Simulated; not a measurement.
Runs of the program on MnRh. It takes space group Pm-3m (No. 221, cubic). The conventional cell has a = 3.044 Å, b = 3.044 Å, c = 3.044 Å, α = 90.00°, β = 90.00°, γ = 90.00°. Around Rh (site symmetry m-3m) lie 8 Mn at 2.64 Å. Mn (site symmetry m-3m) is surrounded by 8 Rh at 2.64 Å.

| task | level | spin | cell | k mesh | points for each segment of the path | atoms under strain | gap on the mesh (eV) | pressure (GPa) | moment (μB) | relaxed volume (Å³/atom) |
| --- | --- | --- | --- | --- | --- | --- | --- | --- | --- | --- |
| band structure | RPBE | collinear, ferromagnetic start | as given | 9 × 9 × 9 | 14 | - | none | 2.8 | 4.09 | - |
| relaxation of cell and atoms | revPBE+D3(BJ) | collinear, ferromagnetic start | relaxed | 9 × 9 × 9 | - | - | none | 0.0 | 4.05 | 13.44 |
| relaxation of cell and atoms | BLYP+D4 | collinear, ferromagnetic start | relaxed | 9 × 9 × 9 | - | - | none | 0.0 | (c) | (b) |
| relaxation of cell and atoms | revPBE | collinear, ferromagnetic start | relaxed | 9 × 9 × 9 | - | - | none | 0.0 | 4.09 | 14.22 |
| elastic constants | LDA | collinear, ferromagnetic start | as given | 7 × 7 × 7 | - | relaxed | none | -16.6 | 4.05 | - |
| band structure | PBEsol | non-collinear, ferromagnetic start, SOC | as given | 7 × 7 × 7 | 14 | - | none | (a) | 4.06 | - |
| band structure | BLYP | collinear, ferromagnetic start | as given | 9 × 9 × 9 | 14 | - | none | 6.5 | 4.09 | - |

Alike in all rows: potentials or basis built-in PAW; cutoff (eV) 420; smearing fermi-dirac 0.05 eV.

Question: Estimate the missing entries.

Answer: (a) -10.2; (b) 13.71; (c) 4.07.

Caveats: the PAW data sets come from PBE, with cores solved anew for the run's functional, which leaves a small shift of forces and pressure; the plane-wave basis is chosen anew once the cell has moved, so the energies of steps on either side of that aren't comparable (some runs); pairwise dispersion overbinds metals, which lowers pressure and volume (some runs); the cell is more than 3 GPa from zero pressure, which shifts response properties (some runs); elastic constants of metals need much finer meshes, so these are rough (some runs); so large a pressure means that the cell lies far from this level's equilibrium, or that cutoff or potentials fall short (some runs); the thresholds are loose for stress (some runs).

A k mesh can miss the band edges, and rows without SOC leave out spin-orbit coupling on Rh.

A gap of «none» marks a metal or a gap under the smearing width.

Runs at the PBE level aren't shown here.

Wall time of the runs with 2 atoms in the input: RPBE band structure, 16 s; BLYP band structure, 21 s; revPBE cell relaxation, 35 s; LDA elastic-constant run, 54 s; PBEsol band structure with spin-orbit coupling, 56 s; BLYP+D4 cell relaxation, 56 s; revPBE+D3(BJ) cell relaxation, 59 s. They ran on 2 threads of Intel Xeon at 2.5 GHz (Skylake/Cascade Lake). Launch command: `dft run input.yaml --threads 2 --pin off --max-ram 5632MiB --backend cpu --events-out ev --progress --plain --runs-dir out`. Each time covers all that its run computed. The hosts were shared with other jobs. The program was a development build.
